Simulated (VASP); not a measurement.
# InP, self-consistent run: which settings are enough?

InP, Imm2 (no. 44), 2 atoms in the cell. PBEsol, spin-orbit coupling; PAW potentials In_d, P (PBE set). VASP 6.6.1. The cell is changed on purpose: last atom moved by 0.08 Å along z, cell strained by -1.0% along z.

Wanted: energy within 2 meV/atom; forces within 0.01 eV/Å.

What the run is for: forces.

Caution: the series after EDIFF ran at its loose choice, so their scatter is partly unfinished convergence.

POSCAR:
```
InP
1.0
    0.0000000000      2.9305000000      2.9011950000
    2.9305000000      0.0000000000      2.9011950000
    2.9305000000      2.9305000000      0.0000000000
In P
1 1
Direct
    0.0000000000      0.0000000000      0.0000000000
    0.7636495500      0.7636495500      0.7363504500
```

The series start from Plane-wave cutoff (eV): 330; k-point mesh: 7 × 7 × 7; Precision mode (PREC): Accurate; Electronic threshold (eV): 1e-6; Bands in all (NBANDS): 38; Aspherical gradient terms in the spheres (LASPH): yes; Electronic algorithm: ALGO=Normal; Support grid and gradient cutoff: ADDGRID=False GGA_COMPAT=False; Density mixing: defaults. Each series keeps the choices made before it, and each single choice may use up half of a tolerance.

## Plane-wave cutoff (eV)

| Plane-wave cutoff (eV) | Energy less reference (meV/atom) | Forces, largest deviation (eV/Å) | SCF iterations | Time (s) |
|---|---|---|---|---|
| 260 | 2.8 | 0.001 | 13 | 69 |
| 290 | 1.9 | 0.000 | 13 | 74 |
| 330 | 1.4 | 0.000 | 13 | 86 |
| 380 | 0.5 | 0.000 | 13 | 116 |
| 460 | 0.1 | 0.000 | 13 | 148 |
| 580 (reference) | 0.0 | 0.000 | 13 | 202 |

Chosen: 380, the loosest value from which every tighter one stays within half of the tolerance.

## k-point mesh

| k-point mesh | Energy less reference (meV/atom) | Forces, largest deviation (eV/Å) | SCF iterations | Time (s) |
|---|---|---|---|---|
| 2 × 2 × 2 | 948.6 | 0.037 | 14 | 12 |
| 3 × 3 × 3 | 211.1 | 0.017 | 13 | 18 |
| 4 × 4 × 4 | 59.3 | 0.007 | 13 | 34 |
| 5 × 5 × 5 | 19.1 | 0.003 | 13 | 52 |
| 7 × 7 × 7 | 2.5 | 0.001 | 13 | 116 |
| 8 × 8 × 8 | 0.9 | 0.000 | 13 | 184 |
| 10 × 10 × 10 (reference) | 0.0 | 0.000 | 13 | 310 |

Chosen: 8 × 8 × 8.

## Precision mode (PREC)

| Precision mode (PREC) | Energy less reference (meV/atom) | Forces, largest deviation (eV/Å) | SCF iterations | Time (s) |
|---|---|---|---|---|
| SingleN | -3.6 | 0.004 | 13 | 74 |
| Normal | 0.0 | 0.000 | 13 | 78 |
| Accurate (reference) | 0.0 | 0.000 | 13 | 184 |

Chosen: Normal.

## Electronic threshold (eV)

| Electronic threshold (eV) | Energy less reference (meV/atom) | Forces, largest deviation (eV/Å) | SCF iterations | Time (s) |
|---|---|---|---|---|
| 0.001 | 0.0 | 0.001 | 9 | 59 |
| 0.0001 | 0.0 | 0.001 | 10 | 62 |
| 1e-5 | 0.0 | 0.000 | 12 | 72 |
| 1e-6 | 0.0 | 0.000 | 13 | 78 |
| 1e-7 | 0.0 | 0.000 | 14 | 82 |
| 1e-8 (reference) | 0.0 | 0.000 | 17 | 115 |

Chosen: 0.001.

## Bands in all (NBANDS)

| Bands in all (NBANDS) | Energy less reference (meV/atom) | Forces, largest deviation (eV/Å) | SCF iterations | Time (s) |
|---|---|---|---|---|
| 20 | -0.1 | 0.000 | 9 | 28 |
| 22 | -0.1 | 0.001 | 9 | 35 |
| 26 | 0.0 | 0.000 | 9 | 41 |
| 30 | 0.0 | 0.000 | 9 | 44 |
| 38 | 0.0 | 0.000 | 9 | 59 |
| 58 (reference) | 0.0 | 0.000 | 9 | 97 |

Chosen: 20.

## Aspherical gradient terms in the spheres (LASPH)

| Aspherical gradient terms in the spheres (LASPH) | Energy less reference (meV/atom) | Forces, largest deviation (eV/Å) | SCF iterations | Time (s) |
|---|---|---|---|---|
| yes | 0.0 | 0.000 | 9 | 28 |
| no | 0.4 | 0.001 | 9 | 31 |

Chosen: yes; no other choice that stays within half of the tolerance saves 30 % of the time.

## Electronic algorithm

| Electronic algorithm | Energy less reference (meV/atom) | Forces, largest deviation (eV/Å) | SCF iterations | Time (s) |
|---|---|---|---|---|
| ALGO=Normal | 0.0 | 0.000 | 9 | 28 |
| ALGO=Fast | 0.1 | 0.003 | 10 | 36 |
| ALGO=VeryFast | 0.5 | 0.000 | 16 | 49 |
| ALGO=All ISEARCH=1 | 0.1 | 0.002 | 12 | 38 |
| ALGO=All ISEARCH=0 | 0.1 | 0.002 | 12 | 37 |
| ALGO=Damped TIME=0.4 | 0.6 | 0.000 | 17 | 42 |
| ALGO=Damped TIME=0.1 | 1.2 | 0.003 | 27 | 62 |

Chosen: ALGO=Normal.

All of these runs have EDIFF = 0.001, as chosen above, so part of the differences may be unfinished self-consistency or another electronic state.

## Support grid and gradient cutoff

| Support grid and gradient cutoff | Energy less reference (meV/atom) | Forces, largest deviation (eV/Å) | SCF iterations | Time (s) |
|---|---|---|---|---|
| ADDGRID=False GGA_COMPAT=False | 0.0 | 0.000 | 9 | 28 |
| ADDGRID=True GGA_COMPAT=False | -0.1 | 0.000 | 9 | 32 |
| ADDGRID=False GGA_COMPAT=True | 0.0 | 0.000 | 9 | 32 |

Chosen: ADDGRID=False GGA_COMPAT=False.

## Density mixing

| Density mixing | Energy less reference (meV/atom) | Forces, largest deviation (eV/Å) | SCF iterations | Time (s) |
|---|---|---|---|---|
| defaults | 0.0 | 0.000 | 9 | 28 |
| AMIX=0.1 | -0.3 | 0.002 | 10 | 34 |
| AMIX=0.4 IMIX=1 | 0.0 | 0.002 | 10 | 32 |
| AMIX=0.4 AMIN=0.6 IMIX=2 | -0.4 | 0.002 | 16 | 54 |
| BMIX=0.5 | 0.0 | 0.001 | 9 | 31 |
| MIXPRE=0 | 0.0 | 0.003 | 10 | 34 |
| AMIX=0.2 | 0.1 | 0.000 | 9 | 32 |

Chosen: defaults.

## All choices together

| Input | Energy less reference (meV/atom) | Forces, largest deviation (eV/Å) | Time (s) |
|---|---|---|---|
| the program's defaults (naive) | 61.8 | 0.009 | 4.7 |
| chosen settings | 1.5 | 0.000 | 28 |
| reference settings throughout | 0.0 | 0.000 | 1023 |

The tolerance is met.

Values of the reference run: Forces: 0, 0, 0.6424, 0, 0, -0.6424 eV/Å.

## The input

INCAR:
```
SYSTEM = InP
GGA = PS ; LSORBIT = .True.
MAGMOM = 0 0 0 0 0 0 ; LORBIT = 11
ISMEAR = 0 ; SIGMA = 0.03
LWAVE = .False. ; LCHARG = .False.
ISIF = 2 ; PREC = Normal
LASPH = .True. ; LREAL = .False.
ALGO = Normal ; EDIFF = 0.001
NELM = 200 ; GGA_COMPAT = .False.
ENCUT = 380 ; EFERMI = MIDGAP
KPAR = 2 ; NBANDS = 20
ADDGRID = .False.
```

KPOINTS:
```
Automatic mesh
0
Gamma
  8 8 8
  0 0 0
```

Commands:
```
cat potpaw_PBE.64/In_d/POTCAR potpaw_PBE.64/P/POTCAR > POTCAR
mpirun -np 2 vasp_ncl > vasp.out
```

The chosen input took VASP 6.6.1 28 s on 2 cores (AMD EPYC 7R13 (Zen 3)), a shared host.

## An input that fails: damping step far too long

The electronic loop stops at its limit of 53 steps.

Changes against the starting input:
```
- ALGO = Normal
- NELM = 200
+ ALGO = Damped
+ NELM = 53
+ TIME = 4.0
```
